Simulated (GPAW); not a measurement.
A run of GPAW 26.7.0 is set up as follows.

The input run.py:

```python
import numpy as np
from ase.dft.bandgap import bandgap
from ase.io import read, write
from gpaw import GPAW, PW

atoms = read('Cd2SeS.xyz')
atoms.pbc = (True, True, False)

calc = GPAW(mode=PW(450),
            xc='PBE',
            kpts={'size': (7, 7, 1), 'gamma': True},
            occupations={'name': 'fermi-dirac', 'width': 0.05},
            nbands=57,
            convergence={'density': 1e-05, 'energy': 1e-05},
            maxiter=150,
            poissonsolver={'dipolelayer': 'xy'},
            txt='gpaw.txt')
atoms.calc = calc
energy = atoms.get_potential_energy()
forces = atoms.get_forces()
calc.write('gs.gpw')
write('result.traj', atoms)
print(f'Energy: {energy:.6f} eV')
print('Forces (eV/A):')
print(forces.round(4))
print('Fermi level:', round(calc.get_fermi_level(), 4), 'eV')
print(f'Gap: {bandgap(calc)[0]:.4f} eV, direct: {bandgap(calc, direct=True)[0]:.4f} eV')

v = calc.get_electrostatic_potential().mean(axis=(0, 1))
z = np.arange(len(v)) * atoms.cell[2, 2] / len(v)
ef = calc.get_fermi_level()
np.savetxt('planar.dat', np.c_[z, v], fmt='%.4f')
below, above = np.interp([1.5, atoms.cell[2, 2] - 1.5], z, v) - ef
print(f'Work functions: bottom {below:.4f} eV, top {above:.4f} eV')
print('Dipole moment:', *calc.get_dipole_moment().round(5), 'e A')
```

File Cd2SeS.xyz:

```xyz
8
Lattice="4.2976524075 0.0000000000 0.0000000000 -2.1488262037 3.7218761616 0.0000000000 0.0000000000 0.0000000000 26.4379349565" Properties=species:S:1:pos:R:3 pbc="T T T"
Cd     0.0000000000      0.0000000000      7.5000000000
Se     0.0000000001      2.4812507496      8.4496999411
Cd     0.0000000001      2.4812507496     11.1400083701
S      0.0000000000      0.0000000000     11.9300619564
Cd     0.0000000000      0.0000000000     14.5078730001
Se     0.0000000001      2.4812507496     15.4575729412
Cd     0.0000000001      2.4812507496     18.1478813702
S      0.0000000000      0.0000000000     18.9379349565
```

Potentials or basis: GPAW PAW data sets (gpaw-data 1.2.1), pw.

Command:

```bash
$ OMP_NUM_THREADS=1 python run.py
```

Problem. Predict the work function of the lower face.

Solution. 3.01 eV.

Problem. Estimate the largest force.

Solution. 0.739 eV/Å.

Problem. Estimate the band gap on the k mesh.

Solution. None (metal or under the smearing width).

Forces in eV/Å, atoms in the order of the input:
```
Cd   0.000  0.000  0.418
Se   0.000  0.000 -0.739
Cd   0.000  0.000  0.625
S    0.000  0.000 -0.515
Cd   0.000  0.000  0.422
Se   0.000  0.000 -0.477
Cd   0.000  0.000  0.657
S    0.000  0.000 -0.383
```

Cost: the PBE single point behind this (8 atoms in its input) needed 3.9 min of wall time on one thread of Arm Neoverse V1. The host was shared, so the time is rough.
